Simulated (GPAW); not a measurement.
The system is TiAl3.

```xyz
4
Lattice="2.8397 0.0000 0.0000 0.0000 4.6813 0.0000 0.0000 0.0000 4.9007" Properties=species:S:1:pos:R:3 pbc="T T T"
Ti    0.0000    2.3406    0.8131
Al    0.0000    0.0000    4.0965
Al    1.4198    0.0000    1.6217
Al    1.4198    2.3406    3.2701
```

The cell comes from a database or a generator and needn't be the stable form of this composition.

* Program: GPAW 26.7.0
* Task: relaxation of cell and atoms
* Functional: PBEsol
* Dispersion: D3(BJ)
* Potentials or basis: PAW data sets generated in the run's folder for this functional
* Cutoff: 600 eV
* Basis: pw
* k mesh: 7 × 4 × 4
* Occupations: fermi-dirac, width 0.05 eV
* Spin: no spin polarisation

At the start: pressure -6.3 GPa; volume 16.29 Å³/atom.

Q: Where does the relaxation end?

A: Over 10 steps the energy falls by 21.7 meV/atom and the volume is 15.27 Å³/atom (-6.3 %); space group Pmm2 (No. 25, to 0.05 Å).

The path:
```csv
step,energy change (eV),largest force (eV/Å),pressure (GPa),volume (Å³)
1,0.0000,0.0696,-6.34,65.15
2,-0.0171,0.0560,-5.72,64.70
3,-0.0829,0.0865,0.64,60.84
4,-0.0841,0.0626,0.09,61.12
5,-0.0848,0.0429,-0.06,61.20
6,-0.0860,0.0396,-0.19,61.24
7,-0.0863,0.0534,-0.06,61.17
8,-0.0864,0.0504,0.09,61.08
9,-0.0865,0.0362,0.17,61.05
10,-0.0867,0.0179,0.14,61.06
```

Final structure:
```yaml
crystal:
  lattice:
    - [2.81069, 0.00000, 0.00000]
    - [0.00000, 4.52169, 0.00000]
    - [0.00000, 0.00000, 4.80460]
  atoms:
    - { symbol: Ti, position: [0.00000, 0.50000, 0.16609] }
    - { symbol: Al, position: [0.00000, 0.00000, 0.83550] }
    - { symbol: Al, position: [0.50000, 0.00000, 0.32980] }
    - { symbol: Al, position: [0.50000, 0.50000, 0.66861] }
```

Caveat: the real-space grid changes only in steps as the cell moves; pairwise dispersion overbinds metals, which lowers pressure and volume.

The PBEsol+D3(BJ) cell relaxation behind this (4 atoms in its input) took 4.6 min (wall time) on one thread of Arm Neoverse V1. The host was shared with other jobs, which can slow a run.
